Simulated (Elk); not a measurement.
# CrN: computed DOS

```yaml
crystal:
  lattice:
    - [0.00000, 2.07200, 2.07200]
    - [2.07200, 0.00000, 2.07200]
    - [2.07200, 2.07200, 0.00000]
  atoms:
    - { symbol: Cr, position: [0.00000, 0.00000, 0.00000] }
    - { symbol: N, position: [0.50000, 0.50000, 0.50000] }
```

Conventional cell: a = 4.144 Å, b = 4.144 Å, c = 4.144 Å, α = 90.00°, β = 90.00°, γ = 90.00°. Cr (atom 1) has 6 N at 2.07 Å as nearest neighbours. N (atom 2) is surrounded by 6 Cr at 2.07 Å.

The geometry is COD entry 1010974, unchecked; take it as a test cell.

Runs of this kind can end on a higher state of the open shell or of the magnetic order, so this needn't be the ground state of the method.

Method: DFT, PBE, all-electron APW+lo, Dirac cores, scalar-relativistic bands in Elk 11.2.3 with local patches.

Sampling and basis: a Γ-centred 12×12×12 k mesh, Fermi–Dirac smearing of 0.0544 eV, R·Kmax = 8 on the mean sphere radius, lmax = 10, spin-polarised from start moments Cr1 up, ending with a cell moment of 2.44 μB; no run of a second program bears this one out, and levels, gaps and moments can depend on Elk's basis and start.

States per eV and cell, averaged over 0.4 eV, from -8.6 to 5.5 eV, with energies (bin centres) from the Fermi level; empty bins are left out. The partial columns, the largest 5 alone, are parts inside the muffin-tin spheres by angular momentum, or the part between the spheres (interstitial), summed over atoms of an element and both spins.

| E (eV) | spin-up | spin-down | Cr d | N p | interstitial | Cr p | N s |
| --- | --- | --- | --- | --- | --- | --- | --- |
| -8.5 | 0.04 | 0.00 | 0.01 | 0.01 | 0.02 | 0.00 | 0.00 |
| -8.1 | 0.15 | 0.01 | 0.02 | 0.05 | 0.07 | 0.00 | 0.00 |
| -7.7 | 0.28 | 0.10 | 0.05 | 0.12 | 0.17 | 0.00 | 0.00 |
| -7.4 | 0.51 | 0.23 | 0.11 | 0.23 | 0.32 | 0.01 | 0.01 |
| -7.0 | 0.69 | 0.46 | 0.15 | 0.39 | 0.50 | 0.03 | 0.01 |
| -6.6 | 0.52 | 0.77 | 0.15 | 0.46 | 0.56 | 0.06 | 0.01 |
| -6.2 | 0.45 | 0.58 | 0.14 | 0.37 | 0.43 | 0.05 | 0.01 |
| -5.8 | 0.96 | 0.27 | 0.30 | 0.42 | 0.45 | 0.04 | 0.01 |
| -5.4 | 1.34 | 0.65 | 0.54 | 0.71 | 0.67 | 0.05 | 0.01 |
| -5.0 | 1.12 | 1.17 | 0.63 | 0.86 | 0.73 | 0.05 | 0.00 |
| -4.7 | 0.70 | 1.33 | 0.54 | 0.79 | 0.63 | 0.04 | 0.00 |
| -4.3 | 0.49 | 0.83 | 0.33 | 0.53 | 0.41 | 0.03 | 0.00 |
| -3.9 | 0.32 | 0.61 | 0.21 | 0.39 | 0.29 | 0.02 | 0.00 |
| -3.5 | 0.16 | 0.42 | 0.12 | 0.25 | 0.18 | 0.02 | 0.00 |
| -3.1 | 0.12 | 0.21 | 0.09 | 0.13 | 0.09 | 0.01 | 0.00 |
| -2.7 | 0.20 | 0.10 | 0.12 | 0.09 | 0.08 | 0.00 | 0.00 |
| -2.3 | 0.36 | 0.05 | 0.24 | 0.07 | 0.08 | 0.00 | 0.00 |
| -2.0 | 0.50 | 0.02 | 0.36 | 0.06 | 0.09 | 0.00 | 0.00 |
| -1.6 | 0.68 | 0.05 | 0.54 | 0.06 | 0.11 | 0.00 | 0.00 |
| -1.2 | 0.99 | 0.09 | 0.85 | 0.07 | 0.15 | 0.00 | 0.00 |
| -0.8 | 1.61 | 0.15 | 1.46 | 0.09 | 0.19 | 0.00 | 0.00 |
| -0.4 | 1.59 | 0.22 | 1.45 | 0.14 | 0.19 | 0.00 | 0.01 |
| 0.0 | 1.62 | 0.34 | 1.44 | 0.25 | 0.23 | 0.01 | 0.01 |
| 0.4 | 0.58 | 0.47 | 0.75 | 0.13 | 0.16 | 0.00 | 0.00 |
| 0.7 | 0.36 | 0.67 | 0.74 | 0.10 | 0.15 | 0.00 | 0.01 |
| 1.1 | 0.54 | 0.93 | 1.11 | 0.12 | 0.19 | 0.01 | 0.02 |
| 1.5 | 0.63 | 1.27 | 1.50 | 0.14 | 0.21 | 0.01 | 0.04 |
| 1.9 | 0.66 | 1.58 | 1.76 | 0.18 | 0.22 | 0.01 | 0.04 |
| 2.3 | 0.64 | 1.83 | 1.91 | 0.26 | 0.23 | 0.01 | 0.03 |
| 2.7 | 0.58 | 1.50 | 1.59 | 0.24 | 0.18 | 0.01 | 0.03 |
| 3.1 | 0.53 | 0.79 | 0.92 | 0.22 | 0.12 | 0.01 | 0.04 |
| 3.4 | 0.49 | 0.80 | 0.88 | 0.24 | 0.11 | 0.01 | 0.04 |
| 3.8 | 0.32 | 0.72 | 0.69 | 0.21 | 0.09 | 0.01 | 0.03 |
| 4.2 | 0.04 | 0.62 | 0.44 | 0.13 | 0.05 | 0.01 | 0.02 |
| 4.6 | 0.00 | 0.55 | 0.37 | 0.13 | 0.04 | 0.00 | 0.01 |
| 5.0 | 0.00 | 0.35 | 0.23 | 0.09 | 0.02 | 0.00 | 0.00 |
| 5.4 | 0.00 | 0.04 | 0.03 | 0.01 | 0.00 | 0.00 | 0.00 |

Q: Which of the resolved shells contributes most within 0.3 eV of the Fermi level?

A: Cr d, with 73 % of all states there; N p follows with 13 %.

Timing: the Elk run behind this (2 atoms in its input) took 2.5 min of wall time on one thread (processor not recorded).
